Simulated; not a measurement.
Step by step: LuAu, relaxation of cell and atoms

Theory: DFT, LDA, PAW with the program's default frozen-core files, scalar-relativistic.

Command: `dft run input.yaml --threads 1 --pin off --max-ram 2048MiB --backend cpu --events-out ev --progress --plain --runs-dir out` The run took about 15 s on 1 thread of a shared machine.

```yaml
crystal:
  lattice:
    - [3.460189505, 0.0, 0.0]
    - [0.0, 3.460189505, 0.0]
    - [0.0, 0.0, 3.460189505]
  atoms:
    - { symbol: Lu, position: [0.5, 0.5, 0.5] }
    - { symbol: Au, position: [0.0, 0.0, 0.0] }
kpoints:
  mp_grid: { grid: [9, 9, 9] }
scf:
  occupations: { method: fermi_dirac, width: 0.05 }
hamiltonian:
  xc: lda
  pseudopotentials: { kind: paw }
output:
  forces: true
  stress: true
  efg: { contact_densities: true }
relax:
  f_tol: 0.005
  max_steps: 80
  cell: {}
```

No spin–orbit coupling, which matters for the heavy atoms here.

The cell comes from COD entry 1510226, which wasn't checked; take it as a given geometry. The listed cell was then made from it by scaling, straining or moving an atom.

The cutoff is 420 eV; energies and pressures of the walk include the program's estimate of the Pulay term. The PAW files were made with PBE; their cores are remade for this functional.

Each frame lists the cell vectors (Å), then Cartesian positions (Å); symmetry keeps all forces zero. Free energies count from the first step, -27359.7211 eV.

The walk took 5 evaluations in all; steps that aren't listed are left out.

Step 1: E = 0.0 meV, P = -2.03 GPa

```
cell 3.4602 0.0000 0.0000 0.0000 3.4602 0.0000 0.0000 0.0000 3.4602
Lu    1.7301    1.7301    1.7301
Au    0.0000    0.0000    0.0000
```

Step 2:

```
cell 3.4088 0.0000 0.0000 0.0000 3.4088 0.0000 0.0000 0.0000 3.4088
Lu    1.7044    1.7044    1.7044
Au    0.0000    0.0000    0.0000
```

Question: Give the energy, pressure of step 2.

Answer: E = +6.1 meV, P = 3.43 GPa, step rejected
```
Lu    1.7044    1.7044    1.7044
Au    0.0000    0.0000    0.0000
```

Question: How does the relaxation end?

Answer: It converges, with a = 3.440 Å, b = 3.440 Å, c = 3.440 Å, α = 90.00°, β = 90.00°, γ = 90.00° (conventional cell, space group Pm-3m). The last solve (on a basis chosen afresh for the final cell, so its energy is not quite comparable) gives E = -4.7 meV, P = 0.00 GPa:
```
cell 3.4397 0.0000 0.0000 0.0000 3.4397 0.0000 0.0000 0.0000 3.4397
Lu    1.7199    1.7199    1.7199
Au    0.0000    0.0000    0.0000
```
